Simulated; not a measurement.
Write the native input for the program that does the following.

```yaml
Task: relaxation of cell and atoms
Functional: revPBE0
Potentials_or_basis: built-in PAW
Cutoff: "420 eV (not typed: the program's choice for these potentials)"
k_mesh: 4 × 4 × 3
Occupations: fermi-dirac, width 0.05 eV
Spin: no spin polarisation
```

Crystal: SnSe2.

```
Sn Se
1.0
     3.81100    0.00000    0.00000
    -1.90550    3.30042    0.00000
     0.00000    0.00000    6.13600
Sn Se
1 2
Direct
  0.00000 0.00000 0.00000
  0.66667 0.33333 0.75100
  0.33333 0.66667 0.24900
```

One way to write it, as run:

input.yaml

```yaml
crystal:
  lattice:
    - [3.811, 0.0, 0.0]
    - [-1.9055, 3.3004228138, 0.0]
    - [0.0, 0.0, 6.136]
  atoms:
    - { symbol: Sn, position: [0.0, 0.0, 0.0] }
    - { symbol: Se, position: [0.6666666667, 0.3333333333, 0.751] }
    - { symbol: Se, position: [0.3333333333, 0.6666666667, 0.249] }
hamiltonian:
  xc: revpbe0
  pseudopotentials: { kind: paw }
kpoints:
  mp_grid: { grid: [4, 4, 3] }
scf:
  occupations: { method: fermi_dirac, width: 0.05 }
output:
  forces: true
  stress: true
relax:
  f_tol: 0.01
  max_steps: 40
  cell: { stress_tol: 0.05 }
```

Potentials or basis: built-in PAW.

The run is started by

```sh
$ dft run input.yaml --threads 2 --pin off --max-ram 5632MiB --backend cpu --events-out ev --progress --plain --runs-dir out
```

It gave:

* Relaxed volume: 37.40 Å³/atom
* Relaxed cell: a = 3.864 Å, b = 3.864 Å, c = 8.675 Å, α = 90.00°, β = 90.00°, γ = 120.00°
* Space group after relaxing (to 0.05 Å): P-3m1 (No. 164)
* Energy gained by relaxing: 44.0 meV/atom
* Ionic steps: 19
* Pressure after relaxing: 0.0 GPa
* Largest force after relaxing: 0.004 eV/Å
* Band gap on the k mesh: 2.38 eV, indirect (least direct gap 2.63 eV)

Caveat: the k mesh is coarse (spacing up to 0.48 Å⁻¹), so the values aren't converged; the volume moved by over 15 %; odd divisions of the mesh miss points on the zone boundary, where band edges often lie, so the gap on the mesh can be too wide; the plane-wave basis is chosen anew once the cell has moved, so the energies of steps on either side of that aren't comparable; spin-orbit coupling is left out, which moves the levels of the heavy elements; the volume moved by +45 % from the deposited cell, more than functionals usually miss; the PAW data sets come from PBE, with cores solved anew for the run's functional, which leaves a small shift of forces and pressure.

Run time: 6.4 min on 2 threads of Arm Neoverse V1, with other jobs on the host, peak memory 1.5 GiB.
